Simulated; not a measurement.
Runs of the program on SiB6. The structure is cubic, space group Pm-3m (No. 221). The conventional cell has a = 4.130 Å, b = 4.130 Å, c = 4.130 Å, α = 90.00°, β = 90.00°, γ = 90.00°. Si (site symmetry m-3m) is surrounded by 24 B at 3.05 Å. B (site symmetry 4mm) is surrounded by 5 B at 1.69 to 1.73 Å.

```tsv
task	level	cell	cutoff (eV)	smearing	points for each segment of the path	gap on the mesh (eV)	pressure (GPa)	largest force (eV/Å)
projected density of states	LDA	as given	420	fermi-dirac 0.05 eV	-	0.52	-1.9	(b)
projected density of states	r2SCAN	as given	500	fermi-dirac 0.05 eV	-	0.55	3.6	2.64
band structure	PBEsol+D3(BJ)	as given	420	gaussian 0.05 eV	10	0.48	(a)	2.62
density of states	PBEsol+D3(BJ)+ATM	as given	420	fixed	-	0.48	-0.6	2.62
projected density of states	RPBE	as given	420	fermi-dirac 0.05 eV	-	0.50	6.8	2.82
relaxation of cell and atoms	PBE	relaxed	420	fermi-dirac 0.05 eV	-	0.11	0.0	-
density of states	RPBE+D3(BJ)	atoms moved at random, drawn with an rms of 0.05 Å	420	fermi-dirac 0.02 eV	-	0.23	-9.1	3.50
projected density of states	PBE	as given	420	fermi-dirac 0.05 eV	-	0.50	4.0	2.67
```

Alike in all rows: potentials or basis built-in PAW; no spin polarisation; k mesh 7 × 7 × 7.

Task: Fill in the values left out.

Result: (a) -1.0; (b) 2.35.

Caveats: odd divisions of the mesh miss points on the zone boundary, where band edges often lie, so the gap on the mesh can be too wide (some runs); the PAW data sets come from PBE, with cores solved anew for the run's functional, which leaves a small shift of forces and pressure (some runs); the density of states is complete only up to the lowest level of the last band computed (some runs); forces of over 1 eV/Å show positions far from the minimum, so gaps and moduli don't describe the material at rest (some runs); the potentials were made for another functional, which shifts forces and pressure (some runs); the k mesh misses the band edges, so the gap on the mesh is wider than the one along the path (some runs); the plane-wave basis is chosen anew once the cell has moved, so the energies of steps on either side of that aren't comparable (some runs).

Not every run made on this cell is shown here.

Cost: 8 timed runs behind this (inputs of 7 atoms) needed 1.2 to 29 s of wall time each (median 2.8 s), on 4 threads of various Arm Neoverse processors. Among them: PBEsol+D3(BJ) band structure, 1.2 s; PBE cell relaxation, 3.7 s. Launch command of the longest: `dft run input.yaml --threads 4 --pin off --max-ram 11264MiB --backend cpu --events-out ev --progress --plain --runs-dir out`. The times give a sense of scale, and aren't a controlled comparison. The hosts were shared, so the times are rough. The program was a development build.
